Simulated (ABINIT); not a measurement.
# SnS (F-43m) in ABINIT: further runs

Aim: see how the results for SnS move with the level of theory and the settings. Levels: LDA, PBEsol, BLYP. Tasks: band structure.

Everything below comes from runs of ABINIT 10.8.3 (patched build). Logs are shortened: lines on timing, memory, paths and dates and some standing lists are left out, and cuts for length are marked. The log counts tension as positive stress, the text compression.

### 1 The crystal as given

It takes space group F-43m (No. 216, cubic). The conventional cell has a = 6.530 Å, b = 6.530 Å, c = 6.530 Å, α = 90.00°, β = 90.00°, γ = 90.00°. Sn (site symmetry -43m) has 4 S at 2.83 Å as nearest neighbours. S (site symmetry -43m) has 4 Sn at 2.83 Å as nearest neighbours.

Measurements of this composition are mostly on another form, of space group No. 62.

### 2 Band structure, LDA

File run.abi:

```
# Datasets: ground state, then fixed potential
ndtset 2

# Pseudopotentials
pp_dirpath "./"
pseudos "Sn.GGA_PBE-JTH.xml, S.GGA_PBE-JTH.xml"

# Structure
acell 3*1.0 Angstrom
rprim
     0.0000000000     3.2651420000     3.2651420000
     3.2651420000     0.0000000000     3.2651420000
     3.2651420000     3.2651420000     0.0000000000
ntypat 2
znucl 50 16
natom 2
typat 1 2
xred
     0.0000000000     0.0000000000     0.0000000000
     0.2500000000     0.2500000000     0.2500000000

# Plane-wave basis
ecut 26.0
pawecutdg 48.0

# Exchange and correlation
ixc 7

# Bands and occupations
occopt 3
tsmear 0.05 eV

# SCF cycle
nstep 100

# Output
iomode 3
prtwf 0
prteig 0
prtebands 0
prtden1 1

# Dataset 1
kptopt1 1
ngkpt1 7 7 7
nshiftk1 1
shiftk1 0.0 0.0 0.0
nband1 14
tolvrs1 1.0e-9

# Dataset 2: bands along G-X-W-K-G-L-U-W-L-K
iscf2 -2
getden2 1
nband2 20
nbdbuf2 4
tolwfr2 1.0e-11
kptopt2 -9
ndivsm2 5
prteig2 1
kptbounds2
     0.0000000000     0.0000000000     0.0000000000
     0.5000000000     0.0000000000     0.5000000000
     0.5000000000     0.2500000000     0.7500000000
     0.3750000000     0.3750000000     0.7500000000
     0.0000000000     0.0000000000     0.0000000000
     0.5000000000     0.5000000000     0.5000000000
     0.6250000000     0.2500000000     0.6250000000
     0.5000000000     0.2500000000     0.7500000000
     0.5000000000     0.5000000000     0.5000000000
     0.3750000000     0.3750000000     0.7500000000
```

Potentials or basis: JTH PAW PBE v2.0.

On the command line:

```console
$ abinit run.abi > log 2>&1
```

run.abo:

```text
.Version 10.8.3 of ABINIT
 DATASET    1 : space group F-4 3 m (#216); Bravais cF (face-center cubic)
================================================================================
 Values of the parameters that define the memory need for DATASET  1.
     intxc =       0    ionmov =       0      iscf =      17    lmnmax =      18
     lnmax =       6     mgfft =      45  mpssoang =       3    mqgrid =    3001
     natom =       2  nloc_mem =       2    nspden =       1   nspinor =       1
    nsppol =       1      nsym =      24    n1xccc =       1    ntypat =       2
    occopt =       3   xclevel =       1
       mpw =        2995          nfft =       91125          nkpt =          20
 PAW method is used; the additional fine FFT grid is defined by:
   mgfftf=        60    nfftf =    216000
================================================================================
================================================================================

 DATASET    2 : space group F-4 3 m (#216); Bravais cF (face-center cubic)
================================================================================
 Values of the parameters that define the memory need for DATASET  2.
     intxc =       0    ionmov =       0      iscf =      -2    lmnmax =      18
     lnmax =       6     mgfft =      45  mpssoang =       3    mqgrid =    3001
     natom =       2  nloc_mem =       2    nspden =       1   nspinor =       1
    nsppol =       1      nsym =      24    n1xccc =       1    ntypat =       2
    occopt =       3   xclevel =       1
       mpw =        2998          nfft =       91125          nkpt =          87
 PAW method is used; the additional fine FFT grid is defined by:
   mgfftf=        60    nfftf =    216000
================================================================================
================================================================================

--------------------------------------------------------------------------------
------------- Echo of variables that govern the present computation ------------
--------------------------------------------------------------------------------
 -outvars: echo values of preprocessed input variables --------
            acell      1.8897261259E+00  1.8897261259E+00  1.8897261259E+00 Bohr
              amu      1.18710000E+02  3.20660000E+01
             ecut      2.60000000E+01 Hartree
           getden1          0
           getden2          1
             iscf1         17
             iscf2         -2
                       outvar_i_n : Printing only first  50 k-points.
              ixc           7
           jdtset        1    2
                       outvar_i_n : Printing only first  50 k-points.
           kptopt1          1
           kptopt2         -9
         kptrlatt        7    0    0      0    7    0      0    0    7
[... 1021 lines left out ...]
...

 Integrated electronic density in atomic spheres:
 ------------------------------------------------
 Atom  Sphere_radius  Integrated_density
    1        2.51086         11.78305363
    2        1.90380          3.50119348

================================================================================

 ----iterations are completed or convergence reached----

 Mean square residual over all n,k,spin=   57.906E-13; max=  99.849E-13
 reduced coordinates (array xred) for    2 atoms
       0.000000000000      0.000000000000      0.000000000000
       0.250000000000      0.250000000000      0.250000000000

 cartesian coordinates (angstrom) at end:
    1      0.00000000000000     0.00000000000000     0.00000000000000
    2      1.63257100000000     1.63257100000000     1.63257100000000
 length scales=  1.889726125908  1.889726125908  1.889726125908 bohr
              =  1.000000000000  1.000000000000  1.000000000000 angstroms
 Eigenvalues (hartree) for nkpt=  87  k points:
 kpt#   1, nband= 20, wtk=  1.00000, kpt=  0.0000  0.0000  0.0000 (reduced coord)
  -0.69126   -0.69126   -0.69126   -0.69074   -0.69074   -0.37679   -0.08987    0.01243
   0.01243    0.01243    0.16201    0.16201    0.16201    0.28713    0.38221    0.38221
   0.42794    0.42794    0.42794    0.51007
 kpt#   2, nband= 20, wtk=  1.00000, kpt=  0.0357  0.0000  0.0357 (reduced coord)
  -0.69126   -0.69125   -0.69125   -0.69073   -0.69073   -0.37650   -0.09155    0.01167
   0.01167    0.01420    0.16025    0.16322    0.16322    0.29007    0.37494    0.38272
   0.42916    0.42916    0.43298    0.51516
 kpt#   3, nband= 20, wtk=  1.00000, kpt=  0.0714  0.0000  0.0714 (reduced coord)
  -0.69127   -0.69124   -0.69124   -0.69074   -0.69073   -0.37564   -0.09623    0.00946
   0.00946    0.01910    0.15545    0.16674    0.16674    0.29833    0.35959    0.38426
   0.43280    0.43280    0.44241    0.52967
 kpt#   4, nband= 20, wtk=  1.00000, kpt=  0.1071  0.0000  0.1071 (reduced coord)
  -0.69130   -0.69122   -0.69122   -0.69074   -0.69072   -0.37422   -0.10310    0.00608
   0.00608    0.02624    0.14872    0.17231    0.17231    0.31053    0.34273    0.38681
   0.43884    0.43884    0.45195    0.55150
 kpt#   5, nband= 20, wtk=  1.00000, kpt=  0.1429  0.0000  0.1429 (reduced coord)
[... 317 lines left out ...]
  -0.01676    0.07227    0.16338    0.20892    0.21720    0.30866    0.38016    0.39612
   0.44905    0.49254    0.52207    0.56593
 kpt#  85, nband= 20, wtk=  1.00000, kpt=  0.4028  0.4028  0.6944 (reduced coord)
  -0.69147   -0.69105   -0.69100   -0.69076   -0.69067   -0.35044   -0.16995   -0.04771
  -0.01929    0.07688    0.15702    0.21343    0.22449    0.29922    0.38103    0.40039
   0.46977    0.49766    0.52133    0.55705
 kpt#  86, nband= 20, wtk=  1.00000, kpt=  0.3889  0.3889  0.7222 (reduced coord)
  -0.69149   -0.69103   -0.69099   -0.69077   -0.69067   -0.34960   -0.17125   -0.04855
  -0.02153    0.07952    0.15011    0.21955    0.23095    0.29267    0.38432    0.40165
   0.48709    0.49882    0.52164    0.54866
 kpt#  87, nband= 20, wtk=  1.00000, kpt=  0.3750  0.3750  0.7500 (reduced coord)
  -0.69152   -0.69102   -0.69098   -0.69078   -0.69066   -0.34911   -0.17214   -0.04782
  -0.02333    0.08064    0.14286    0.22565    0.23606    0.28976    0.39026    0.40000
   0.49049    0.49509    0.53325    0.54413

== END DATASET(S) ==============================================================
================================================================================

 -outvars: echo values of variables after computation  --------
            acell      1.8897261259E+00  1.8897261259E+00  1.8897261259E+00 Bohr
           etotal1    -8.0208697784E+01
            fcart1     1.0654136260E-31 -1.0654136260E-31 -1.0654136260E-31
                      -1.0654136260E-31  1.0654136260E-31  1.0654136260E-31
            rprim      0.0000000000E+00  3.2651420000E+00  3.2651420000E+00
                       3.2651420000E+00  0.0000000000E+00  3.2651420000E+00
                       3.2651420000E+00  3.2651420000E+00  0.0000000000E+00
           strten1     1.0410382994E-04  1.0410382994E-04  1.0410382994E-04
                       0.0000000000E+00  0.0000000000E+00  0.0000000000E+00
           xangst      0.0000000000E+00  0.0000000000E+00  0.0000000000E+00
                       1.6325710000E+00  1.6325710000E+00  1.6325710000E+00
             xred      0.0000000000E+00  0.0000000000E+00  0.0000000000E+00
                       2.5000000000E-01  2.5000000000E-01  2.5000000000E-01
 Calculation completed.
```

It took 2.6 min on 1 thread of Arm Neoverse V1, shared host; peak memory 0.18 GiB.

What came out:

| Property | Result |
| --- | --- |
| Free energy | -2182.5899 eV |
| Pressure | -3.1 GPa |
| Band gap on the k mesh | 0.29 eV, indirect (least direct gap 0.71 eV) |
| Band gap along the path | 0.05 eV, indirect (least direct gap 0.65 eV) |
| Valence electrons inside the program's atomic spheres | Sn 11.78; S 3.50 |

Levels at the corners of the path, in eV from the valence-band top:
| point | band 7 | band 8 | band 9 | band 10 | band 11 | band 12 | band 13 | band 14 |
| --- | --- | --- | --- | --- | --- | --- | --- | --- |
| Γ | -5.11 | -2.33 | -2.33 | -2.33 | 1.74 | 1.74 | 1.74 | 5.15 |
| X | -7.41 | -3.50 | -3.50 | -0.59 | 0.05 | 4.40 | 4.40 | 5.38 |
| W | -7.37 | -3.80 | -3.73 | 0.00 | 1.88 | 2.04 | 4.20 | 5.21 |
| K | -7.35 | -3.97 | -3.30 | -0.47 | 1.22 | 3.48 | 3.76 | 5.22 |
| Γ | -5.11 | -2.33 | -2.33 | -2.33 | 1.74 | 1.74 | 1.74 | 5.15 |
| L | -7.13 | -2.81 | -2.81 | -2.11 | 2.44 | 2.44 | 3.10 | 6.63 |
| U | -7.35 | -3.97 | -3.30 | -0.47 | 1.22 | 3.48 | 3.76 | 5.22 |
| W | -7.37 | -3.80 | -3.73 | 0.00 | 1.88 | 2.04 | 4.20 | 5.21 |
| L | -7.13 | -2.81 | -2.81 | -2.11 | 2.44 | 2.44 | 3.10 | 6.63 |
| K | -7.35 | -3.97 | -3.30 | -0.47 | 1.22 | 3.48 | 3.76 | 5.22 |

Caveat: the PAW data sets were made with another functional, which shifts forces and pressure a little; spin-orbit coupling is left out, which moves the levels of the heavy elements; the mesh misses the band edges, which the band path finds closer together.

### 3 Band structure, PBEsol

Changes to run.abi since step 2:

```diff
@@ -24,5 +24,6 @@
 pawecutdg 48.0
+pawxcdev 0
 
 # Exchange and correlation
-ixc 7
+ixc -116133
```

Potentials or basis: JTH PAW PBE v2.0.

On the command line:

```console
$ abinit run.abi > log 2>&1
```

run.abo:

```text
.Version 10.8.3 of ABINIT
 DATASET    1 : space group F-4 3 m (#216); Bravais cF (face-center cubic)
================================================================================
 Values of the parameters that define the memory need for DATASET  1.
     intxc =       0    ionmov =       0      iscf =      17    lmnmax =      18
     lnmax =       6     mgfft =      45  mpssoang =       3    mqgrid =    3001
     natom =       2  nloc_mem =       2    nspden =       1   nspinor =       1
    nsppol =       1      nsym =      24    n1xccc =       1    ntypat =       2
    occopt =       3   xclevel =       2
       mpw =        2995          nfft =       91125          nkpt =          20
 PAW method is used; the additional fine FFT grid is defined by:
   mgfftf=        60    nfftf =    216000
================================================================================
================================================================================

 DATASET    2 : space group F-4 3 m (#216); Bravais cF (face-center cubic)
================================================================================
 Values of the parameters that define the memory need for DATASET  2.
     intxc =       0    ionmov =       0      iscf =      -2    lmnmax =      18
     lnmax =       6     mgfft =      45  mpssoang =       3    mqgrid =    3001
     natom =       2  nloc_mem =       2    nspden =       1   nspinor =       1
[... 1074 lines left out ...]
  -0.68667   -0.68659   -0.68659   -0.68618   -0.68616   -0.36850   -0.09324    0.01204
   0.01204    0.03268    0.15740    0.18063    0.18063    0.32180    0.34998    0.39241
   0.44777    0.44777    0.46026    0.56187
 kpt#   5, nband= 20, wtk=  1.00000, kpt=  0.1429  0.0000  0.1429 (reduced coord)
[... 317 lines left out ...]
  -0.01055    0.08024    0.17203    0.21789    0.22564    0.31741    0.38715    0.40555
   0.45750    0.49882    0.52857    0.57425
 kpt#  85, nband= 20, wtk=  1.00000, kpt=  0.4028  0.4028  0.6944 (reduced coord)
  -0.68684   -0.68643   -0.68638   -0.68619   -0.68611   -0.34519   -0.16072   -0.04103
  -0.01306    0.08489    0.16568    0.22243    0.23299    0.30795    0.38791    0.40970
   0.47841    0.50385    0.52784    0.56524
 kpt#  86, nband= 20, wtk=  1.00000, kpt=  0.3889  0.3889  0.7222 (reduced coord)
  -0.68686   -0.68641   -0.68636   -0.68620   -0.68610   -0.34437   -0.16201   -0.04189
  -0.01528    0.08756    0.15878    0.22859    0.23952    0.30139    0.39109    0.41090
   0.49548    0.50487    0.52854    0.55677
 kpt#  87, nband= 20, wtk=  1.00000, kpt=  0.3750  0.3750  0.7500 (reduced coord)
  -0.68688   -0.68639   -0.68635   -0.68622   -0.68609   -0.34389   -0.16289   -0.04118
  -0.01707    0.08869    0.15155    0.23472    0.24468    0.29852    0.39693    0.40917
   0.49825    0.50099    0.54057    0.55254

== END DATASET(S) ==============================================================
================================================================================

 -outvars: echo values of variables after computation  --------
            acell      1.8897261259E+00  1.8897261259E+00  1.8897261259E+00 Bohr
           etotal1    -8.0025478841E+01
            fcart1     2.1819671061E-29  2.1819671061E-29 -6.5459013184E-29
                      -2.1819671061E-29 -2.1819671061E-29  6.5459013184E-29
            rprim      0.0000000000E+00  3.2651420000E+00  3.2651420000E+00
                       3.2651420000E+00  0.0000000000E+00  3.2651420000E+00
                       3.2651420000E+00  3.2651420000E+00  0.0000000000E+00
           strten1     6.7260432415E-05  6.7260432415E-05  6.7260432415E-05
                       0.0000000000E+00  0.0000000000E+00  0.0000000000E+00
           xangst      0.0000000000E+00  0.0000000000E+00  0.0000000000E+00
                       1.6325710000E+00  1.6325710000E+00  1.6325710000E+00
             xred      0.0000000000E+00  0.0000000000E+00  0.0000000000E+00
                       2.5000000000E-01  2.5000000000E-01  2.5000000000E-01
 Calculation completed.
```

Wall time 2.7 min (1 thread of Arm Neoverse V1, shared host); peak memory 0.21 GiB.

Results:

```
Free energy                                           : -2177.6042 eV
Pressure                                              : -2.0 GPa
Band gap on the k mesh                                : 0.32 eV, indirect (least direct gap 0.74 eV)
Band gap along the path                               : 0.09 eV, indirect (least direct gap 0.68 eV)
Valence electrons inside the program's atomic spheres : Sn 11.77; S 3.50
```

Levels at the corners of the path, in eV from the valence-band top:
| point | band 7 | band 8 | band 9 | band 10 | band 11 | band 12 | band 13 | band 14 |
| --- | --- | --- | --- | --- | --- | --- | --- | --- |
| Γ | -5.04 | -2.38 | -2.38 | -2.38 | 1.76 | 1.76 | 1.76 | 5.25 |
| X | -7.36 | -3.54 | -3.54 | -0.59 | 0.09 | 4.44 | 4.44 | 5.43 |
| W | -7.32 | -3.83 | -3.76 | 0.00 | 1.92 | 2.07 | 4.22 | 5.25 |
| K | -7.31 | -3.99 | -3.34 | -0.46 | 1.25 | 3.51 | 3.78 | 5.25 |
| Γ | -5.04 | -2.38 | -2.38 | -2.38 | 1.76 | 1.76 | 1.76 | 5.25 |
| L | -7.09 | -2.86 | -2.86 | -2.08 | 2.46 | 2.46 | 3.13 | 6.71 |
| U | -7.31 | -3.99 | -3.34 | -0.46 | 1.25 | 3.51 | 3.78 | 5.25 |
| W | -7.32 | -3.83 | -3.76 | 0.00 | 1.92 | 2.07 | 4.22 | 5.25 |
| L | -7.09 | -2.86 | -2.86 | -2.08 | 2.46 | 2.46 | 3.13 | 6.71 |
| K | -7.31 | -3.99 | -3.34 | -0.46 | 1.25 | 3.51 | 3.78 | 5.25 |

Caveat: the PAW data sets were made with another functional, which shifts forces and pressure a little; spin-orbit coupling is left out, which moves the levels of the heavy elements; the mesh misses the band edges, which the band path finds closer together.

### 4 Band structure, BLYP

Changes to run.abi since step 3:

```diff
@@ -27,3 +27,3 @@
 # Exchange and correlation
-ixc -116133
+ixc -106131
```

On the command line:

```console
$ abinit run.abi > log 2>&1
```

Wall time 2.8 min (1 thread of Arm Neoverse V1, shared host); peak memory 0.21 GiB.

The run converged. Its results:

```
Free energy                                           : -2175.3313 eV
Pressure                                              : 1.8 GPa
Band gap on the k mesh                                : 0.47 eV, indirect (least direct gap 0.86 eV)
Band gap along the path                               : 0.25 eV, indirect (least direct gap 0.79 eV)
Valence electrons inside the program's atomic spheres : Sn 11.78; S 3.55
```

Levels at the corners of the path, in eV from the valence-band top:
```tsv
point	band 7	band 8	band 9	band 10	band 11	band 12	band 13	band 14
Γ	-5.08	-2.29	-2.29	-2.29	1.83	1.83	1.83	5.62
X	-7.34	-3.43	-3.43	-0.54	0.25	4.44	4.44	5.71
W	-7.30	-3.71	-3.64	0.00	1.99	2.22	4.27	5.52
K	-7.29	-3.87	-3.24	-0.42	1.36	3.57	3.81	5.56
Γ	-5.08	-2.29	-2.29	-2.29	1.83	1.83	1.83	5.62
L	-7.06	-2.77	-2.77	-2.02	2.53	2.53	3.21	7.08
U	-7.29	-3.87	-3.24	-0.42	1.36	3.57	3.81	5.56
W	-7.30	-3.71	-3.64	0.00	1.99	2.22	4.27	5.52
L	-7.06	-2.77	-2.77	-2.02	2.53	2.53	3.21	7.08
K	-7.29	-3.87	-3.24	-0.42	1.36	3.57	3.81	5.56
```

Caveat: the PAW data sets were made with another functional, which shifts forces and pressure a little; spin-orbit coupling is left out, which moves the levels of the heavy elements; the mesh misses the band edges, which the band path finds closer together.

### 5 The runs side by side

| level | gap on the mesh (eV) | pressure (GPa) |
| --- | --- | --- |
| LDA | 0.29 | -3.1 |
| PBEsol | 0.32 | -2.0 |
| BLYP | 0.47 | 1.8 |

Alike in all rows: task band structure; potentials or basis JTH PAW PBE v2.0; no spin polarisation; cell as given; k mesh 7 × 7 × 7; cutoff (eV) 707; smearing fermi-dirac 0.05 eV.

On the cell as given the gap runs from 0.05 eV (LDA) to 0.25 eV (BLYP). The pressure there spans -3.1 GPa (LDA) to 1.8 GPa (BLYP); a positive pressure means that this level wants a larger cell, a negative one a smaller.

Caveats: the PAW data sets were made with another functional, which shifts forces and pressure a little; spin-orbit coupling is left out, which moves the levels of the heavy elements; the mesh misses the band edges, which the band path finds closer together.

Total energies depend on the potentials used, so only differences within one code and one set of settings carry meaning.
